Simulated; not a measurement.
## Ge: competing structures

Level of theory: DFT PBE, scalar-relativistic, plane waves, PAW. All cells share a 420 eV cutoff and Γ-centred k meshes spaced at most 0.3 Å⁻¹ (0.19 for metals, 2π included).

These are static lattice energies at zero pressure. Larger cells and other orderings weren't all tried, so the list isn't exhaustive. For metals, differences of a few meV/atom aren't resolved. No run is spin-polarised.

| # | started from | space group | atoms | V (Å³/atom) | ΔE (meV/atom) | gap on mesh (eV) |
| --- | --- | --- | --- | --- | --- | --- |
| 1 | database cell | Fd-3m (No. 227) | 2 | 23.9 | 0 | 0.00 |
| 2 | database cell | P6_3/mmc (No. 194) | 8 | 23.9 | 9 | 0.00 |
| 3 | database cell | P6_3/mmc (No. 194) | 4 | 23.9 | 18 | 0.00 |
| 4 | a random cell | C2/c (No. 15) | 6 | 24.1 | 92 | 0.35 |
| 5 | database cell | Ia-3 (No. 206) | 8 | 22.0 | 140 | 0.00 |
| 6 | database cell | P4_32_12 (No. 96) | 12 | 21.5 | 142 | 0.35 |
| 7 | database cell | R-3 (No. 148) | 8 | 21.6 | 146 | 0.00 |
| 8 | sites of a reported C cell, changed | I4/mmm (No. 139) | 2 | 21.3 | 222 | 0.00 |
| 9 | database cell | I4_1/amd (No. 141) | 2 | 19.3 | 229 | 0.00 |
| 10 | database cell | Fmmm (No. 69) | 4 | 19.4 | 237 | 0.00 |
| 11 | simple hexagonal type | P6/mmm (No. 191) | 1 | 19.3 | 243 | 0.00 |
| 12 | database cell | Cmmm (No. 65) | 1 | 19.4 | 247 | 0.00 |
| 13 | grey arsenic (A7) type, changed | Pm-3m (No. 221) | 1 | 19.9 | 248 | 0.00 |
| 14 | sites of a reported C cell, changed | P6_3/mmc (No. 194) | 4 | 20.6 | 265 | 0.00 |
| 15 | sites of a reported C cell, changed | R-3m (No. 166) | 4 | 24.0 | 266 | 0.00 |
| 16 | alpha-gallium type | Cmce (No. 64) | 4 | 21.4 | 270 | 0.00 |
| 17 | a random cell | P-4m2 (No. 115) | 5 | 32.6 | 292 | 0.10 |
| 18 | sites of a reported Ga cell | Cmcm (No. 63) | 2 | 19.9 | 302 | 0.00 |
| 19 | sites of a reported N cell | P2_13 (No. 198) | 4 | 20.5 | 305 | 0.00 |
| 20 | sites of a reported Hg cell, changed | C2/m (No. 12) | 1 | 19.4 | 323 | 0.00 |
| 21 | a random cell | I4/mmm (No. 139) | 1 | 19.4 | 328 | 0.00 |
| 22 | hcp type | P6_3/mmc (No. 194) | 2 | 19.4 | 329 | 0.00 |
| 23 | indium (bct) type | I4/mmm (No. 139) | 1 | 19.5 | 329 | 0.00 |
| 24 | omega type | P6/mmm (No. 191) | 3 | 19.4 | 330 | 0.00 |

6 further structures lie higher and aren't listed.

The lowest structure: Space group Fd-3m (No. 227), cubic, a = 5.761 Å. Around Ge lie 4 Ge at 2.49 Å.

```cif
data_structure
_symmetry_space_group_name_H-M 'Fd-3m:1'
_symmetry_Int_Tables_number 227
_cell_length_a 5.7613
_cell_length_b 5.7613
_cell_length_c 5.7613
_cell_angle_alpha 90.000
_cell_angle_beta 90.000
_cell_angle_gamma 90.000
_cell_volume 191.23
loop_
_atom_site_label
_atom_site_type_symbol
_atom_site_symmetry_multiplicity
_atom_site_Wyckoff_symbol
_atom_site_fract_x
_atom_site_fract_y
_atom_site_fract_z
_atom_site_occupancy
Ge1 Ge 8 b 0.00000 0.00000 0.50000 1
```

The second: Space group P6_3/mmc (No. 194), hexagonal, a = 4.066 Å, c = 13.336 Å. Ge on Wyckoff site e (4 atoms of the primitive cell) is coordinated by 4 Ge at 2.49 Å; Ge on Wyckoff site f (4 atoms of the primitive cell) is coordinated by 4 Ge at 2.49–2.51 Å.

(1) Which structure would take over first under pressure, if all were incompressible?

Results:

(1) Number 9, I4_1/amd (No. 141), has the least ΔE/ΔV: 229 meV/atom over 23.90 − 19.29 Å³/atom, about 7.9 GPa. This crude estimate ignores compression.

Run times: 51 of the runs behind this (PBE cell relaxation) took 6.9 s to 10 min of wall time each (median 68 s), on 1 to 4 threads of various AMD EPYC, Arm Neoverse and Intel Xeon processors (where recorded). Some hosts were shared with other jobs. The program was a development build.
